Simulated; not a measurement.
Runs of the program on NiH. Symmetry: Fm-3m, No. 225, cubic system. The conventional cell has a = 3.677 Å, b = 3.677 Å, c = 3.677 Å, α = 90.00°, β = 90.00°, γ = 90.00°. Around Ni (site symmetry m-3m) lie 6 H at 1.84 Å. H (site symmetry m-3m) has 6 Ni at 1.84 Å as nearest neighbours. The cell comes from a database or a generator and needn't be the stable form of this composition.

```csv
task,level,potentials or basis,spin,U,fixed moment (μB),cell,k mesh,cutoff (eV),smearing,start of the occupations,double counting,hubbard projectors,sphere radius (all atoms),basis error allowed,other keys,gap on the mesh (eV),pressure (GPa),moment (μB)
single point,PBE-LDA,all-electron PAW datasets made for the crystal,"collinear, ferromagnetic start",-,-,volume scaled by 0.88,12 × 12 × 12,420,tetrahedron,-,-,-,-,-,-,none,(a),0.00
projected density of states,PBEsol+D4+U,"all-electron LAPW, scalar-relativistic","non-collinear, random start",Ni d U = 5.3 eV,-,cell squeezed,9 × 9 × 9,987,gaussian 0.1 eV,auto,fll,atomic,0.715 Å,0.002 eV/atom,hamiltonian.pseudopotentials.lapw.muffin_tin_radii = 0.715,-,12.0,0.00
projected density of states,RPBE+D3(BJ)+U,"all-electron LAPW, scalar-relativistic","collinear, random start",Ni d U = 1 eV,-,as given,12 × 12 × 12,325,gaussian 0.15 eV,random,fll,atomic,-,0.001 eV/atom,-,-,-20.7,0.00
electrostatic potential,BLYP+D3(BJ)+ATM,all-electron PAW datasets made for the crystal,off,-,-,cell strained at random at fixed volume,12 × 12 × 12,400,fermi-dirac 0.1 eV,-,-,-,-,-,-,none,3.7,-
```

Problem. Estimate the missing entries.

Solution. (a) 65.2.

Caveats: the starting moments weren't kept (some runs); pairwise dispersion overbinds metals, which lowers pressure and volume (some runs); the magnetic state may not be the lowest (some runs); U is the effective U less J, on atomic orbitals that reach past the spheres (some runs); the U is typed as a test and isn't derived for this compound (some runs); with tetrahedron occupations forces and stress needn't match the slope of the energy (some runs); the k mesh is thin for a metal, which can move the energy by tens of meV per atom (some runs).

A gap of «none» marks a metal or a gap under the smearing width.

The runs don't all hold the same shells in valence.

Time and hardware: 4 timed runs behind this (inputs of 2 atoms) took 13 s to 5 min of wall time each, on 2 threads of Intel Xeon Platinum 8175M (Skylake/Cascade Lake). For example: PBE-LDA single point, 13 s. Launch command: `dft run input.yaml --threads 2 --pin off --max-ram 6144MiB --backend cpu --events-out ev --progress --plain --runs-dir out`. The hosts were shared, and the program was a development build.
